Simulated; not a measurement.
# TeO2: gradients before and after relaxing the atoms

Start: a COD entry.

Space group P4_12_12 (No. 92); a = 4.8082, c = 7.6120 Å.

| site | Wyckoff | site symmetry | x | y | z |
| --- | --- | --- | --- | --- | --- |
| Te | 4a | ..2 | 0.0268 | 0.0268 | 0.0000 |
| O | 8b | 1 | 0.1386 | 0.2576 | 0.1862 |

One atom of each set is listed.

Method: Kohn–Sham DFT, PBE, plane waves and PAW, scalar-relativistic, 420 eV cutoff, Γ-centred 4×4×3 k-points, Fermi–Dirac smearing 0.02 eV.

The largest force at the start is 0.99 eV/Å. Relaxing the ions at fixed cell moves them by 0.045 Å at most (atom 2, Te) and 0.043 Å rms.

```json
{"site": "Te", "moved (Å)": "0.045", "first shell before": "4 O at 1.88–2.12 Å", "first shell after": "4 O at 1.92–2.14 Å", "V_zz before (10²¹ V/m²)": "-46.6", "η before": "0.40"}
{"site": "O", "moved (Å)": "0.041", "first shell before": "2 Te at 1.88–2.12 Å, angle 139°", "first shell after": "2 Te at 1.92–2.14 Å, angle 138°", "V_zz before (10²¹ V/m²)": "12.16", "η before": "0.45"}
```

Task: What are V_zz and η after the relaxation?

Result: 

```csv
site,V_zz after,η after,change of V_zz
Te,-42.6,0.32,+4.06
O,12.25,0.49,+0.09
```

The largest change of V_zz is on Te, from -46.6 to -42.6. In per cent, |V_zz| changes by -9 on Te, +1 on O (all sites that start above 0.5).

Without spin–orbit coupling the gradients at and beside Te can be off by some per cent, at some sites by more.

Timing: of two timed runs behind this (inputs of 12 atoms), the shorter took 15 s of wall time and the longer 33 s, on one thread of Intel Xeon Platinum 8375C (Ice Lake). Launch command: `dft run input.yaml --threads 1 --pin off --max-ram 2560MiB --backend cpu --events-out ev --progress --plain --runs-dir out`. The hosts were shared, and the program was a development build.
